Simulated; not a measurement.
LiHg: strain energy, fitted

LiHg, Pm-3m, a = 3.295 Å. The structure is a COD entry; whether it is the stable form wasn't checked. The program: r2SCAN, PAW, 500 eV, Γ-centred 12×12×12 mesh on 2 atoms, Gaussian smearing 0.10 eV; no spin polarisation. Series: biaxial strain in the a-b plane, c and atoms relaxed; x is the strain in per cent. y is the free energy over the unstrained cell, V0 = 17.885 Å³/atom.

| x (%) | y (meV/atom) |
| --- | --- |
| -6.0 | ? |
| -4.0 | 3.93 |
| -2.0 | 0.99 |
| 0.0 | 0.00 |
| 2.0 | 0.36 |
| 4.0 | 3.94 |
| 6.0 | 12.84 |

Task: Fit y = c2 x² + c3 x³ to the other rows, turn c2 into a modulus, and predict the missing energy.

Result: Least squares on the rows shown. y = 0.2728 x² + 0.01178 x³. In eV per unit strain² c2 is 2.728; M is the biaxial modulus (E = M V0 ε²): 2.728 × 160.2 / (17.885) = 24 GPa. With a term in x⁴ added, the coefficient of x² becomes 0.1529, 44 % less, which shows how far this figure hangs on the form. At x = -6.0 the fit asked for gives 7.28 meV/atom. The run gave 14.30 meV/atom, so the fit is 7.02 meV/atom too low, 49 % of the span of the series, against an rms of 0.69 meV/atom on the fitted rows. The row lies outside the fitted range. With a term in x⁴ added, a fit to the same known rows predicts 13.12 meV/atom, so most of the miss is curvature that the known rows already hold.

Spin–orbit coupling is left out, which can shift energies with elements as heavy as these.

Wall-clock times with 2 atoms in the input, where recorded: r2SCAN single point, 4.6 s; r2SCAN cell relaxation (6 runs), 15 to 34 s each. They ran on one thread (processor not recorded). This isn't a like-for-like benchmark. The program was a development build.
